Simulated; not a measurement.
# ZnH6Se2O8: gradients before and after relaxing the atoms

Start: an entry of the Crystallography Open Database (COD).

```xyz
34
Lattice="7.1550 0.0000 0.0000 0.0000 6.8880 0.0000 -4.0437 0.0000 7.4014" Properties=species:S:1:pos:R:3 pbc="T T T"
Zn    0.0000    0.0000    0.0000
Zn   -2.0219    3.4440    3.7007
H    -0.8973    5.7646    4.3061
H     1.9867    2.3206    6.7959
H     4.0086    1.1234    3.0953
H     1.1245    4.5674    0.6054
H     0.6119    3.6066    5.4607
H     0.4775    0.1626    5.6413
H     2.4993    3.2814    1.9406
H     2.6338    6.7254    1.7600
H    -2.7318    4.9029    6.5021
H     3.8211    1.4589    4.6000
H     5.8430    1.9851    0.8993
H    -0.7099    5.4291    2.8014
Se   -1.2239    1.5801    6.4755
Se    2.3133    5.0241    4.6266
Se    4.3352    5.3079    0.9259
Se    0.7979    1.8639    2.7748
O    -0.7800    2.3082    2.4898
O     5.9132    5.7522    1.2109
O     3.8913    4.5798    4.9116
O    -2.8019    1.1358    6.1905
O     3.7680    1.8384    3.6992
O     1.3651    5.2824    0.0015
O    -0.6568    5.0496    3.7022
O     1.7462    1.6056    7.3999
O     1.0211    0.5455    1.7756
O     4.1120    3.9895    1.9251
O     2.0901    6.3425    5.6258
O    -1.0007    2.8985    5.4763
O    -0.4693    0.2948    5.4911
O     1.5587    3.7388    5.6110
O     3.5806    6.5932    1.9103
O     1.5525    3.1492    1.7904
```

Sites (sets of like atoms) are named by element and the number of their first atom in this list.

Level of theory: DFT, PBE, plane waves and PAW, scalar-relativistic, 420 eV cutoff, Γ-centred 4×4×4 k-points, Fermi–Dirac smearing 0.02 eV.

The largest force at the start is 1.5 eV/Å. Relaxing the ions at fixed cell moves them by 0.112 Å at most (atom 34, O) and 0.065 Å rms.

| site | atom | moved (Å) | first shell before | first shell after | V_zz before (10²¹ V/m²) | η before |
| --- | --- | --- | --- | --- | --- | --- |
| Zn | 1 | 0.000 | 6 O at 2.07–2.12 Å | 6 O at 2.09–2.16 Å | 1.66 | 0.47 |
| H3 | 3 | 0.042 | 1 O at 0.97 Å | 1 O at 0.99 Å | 4.05 | 0.09 |
| H7 | 7 | 0.098 | 1 O at 0.97 Å | 1 O at 1.01 Å | 3.88 | 0.10 |
| H11 | 11 | 0.059 | 1 O at 0.98 Å | 1 O at 1.00 Å | 3.45 | 0.10 |
| Se | 15 | 0.048 | 3 O at 1.66–1.79 Å | 3 O at 1.69–1.83 Å | -35.4 | 0.34 |
| O19 | 19 | 0.040 | 1 Se at 1.66 Å, 1 Zn at 2.07 Å; also 1 H at 1.71 Å | 1 Se at 1.69 Å, 1 Zn at 2.09 Å; also 1 H at 1.63 Å | 13.71 | 0.20 |
| O23 | 23 | 0.041 | 2 H at 0.97–0.98 Å, 1 Zn at 2.11 Å | 2 H at 0.99–1.00 Å, 1 Zn at 2.11 Å | -11.63 | 0.83 |
| O27 | 27 | 0.057 | 1 Se at 1.67 Å, 1 Zn at 2.12 Å; also 1 H at 1.76 Å | 1 Se at 1.70 Å, 1 Zn at 2.16 Å; also 1 H at 1.67 Å | 13.07 | 0.19 |
| O31 | 31 | 0.112 | 1 H at 0.97 Å, 1 Se at 1.79 Å; also 1 H at 1.90 Å | 1 H at 1.01 Å, 1 Se at 1.83 Å; also 1 H at 1.79 Å | -12.45 | 0.95 |

Q: What are V_zz and η after the relaxation?

A: 

```
site  atom  V_zz after  η after  change of V_zz
  Zn     1        2.76     0.21           +1.10
  H3     3        3.38     0.09           -0.67
  H7     7        2.65     0.14           -1.23
 H11    11        2.73     0.11           -0.72
  Se    15       -33.9     0.31           +1.55
 O19    19       14.13     0.24           +0.42
 O23    23      -10.89     0.87           +0.74
 O27    27       13.55     0.20           +0.48
 O31    31      -12.84     0.85           -0.39
```

The largest change of V_zz is on Se, from -35.4 to -33.9. In per cent, |V_zz| changes by +67 on Zn, -32 to -17 on H, -4 on Se, -6 to +4 on O (all sites that start above 0.5). Where |V_zz| stays above 0.1, η moves most on Zn, from 0.47 to 0.21. The bonds to hydrogen get longer (H–O from 0.97 to 0.99 Å), and the gradient at hydrogen falls steeply with it.

The lattice is static: at room temperature water may turn and average the couplings of its hydrogen.

Cost: of two timed runs behind this (inputs of 34 atoms), the shorter needed 49 s of wall time and the longer 2.5 min, on 4 threads of Arm Neoverse V1. Launch command: `dft run input.yaml --threads 4 --pin off --max-ram 8192MiB --backend cpu --events-out ev --progress --plain --runs-dir out`. The hosts were shared, so the times are rough. The program was a development build.
